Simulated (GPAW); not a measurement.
Ti3In:

```
In Ti
1.0
     0.00000    3.32106    3.32106
     3.32106    0.00000    3.32106
     3.32106    3.32106    0.00000
In Ti
1 3
Direct
  0.50000 0.50000 0.50000
  0.25000 0.25000 0.25000
  0.00000 0.00000 0.00000
  0.75000 0.75000 0.75000
```

The cell comes from a database or a generator and needn't be the stable form of this composition.

Base run:

| Property | Result |
| --- | --- |
| Program | GPAW 26.7.0 |
| Functional | LDA |
| Potentials or basis | the program's PAW data sets (release 1.2.1) made for this functional |
| Cutoff | 600 eV |
| Basis | pw |
| k mesh | 7 × 7 × 7 |
| Occupations | fermi-dirac, width 0.05 eV |
| Spin | no spin polarisation |

Its results: pressure -9.7 GPa.

Problem. The run is repeated on the same cell with these changes: functional from LDA to PBEsol; potentials or basis from the program's PAW data sets (release 1.2.1) made for this functional to PAW data sets generated in the run's folder for this functional. What comes out?

Solution. Pressure -5.9 GPa.

Wall-clock times with 4 atoms in the input: LDA band structure, 3.7 min; PBEsol band structure, 3.8 min. They ran on one thread of Arm Neoverse V1. The times give a sense of scale, and aren't a controlled comparison. The hosts were shared, so the times are rough.
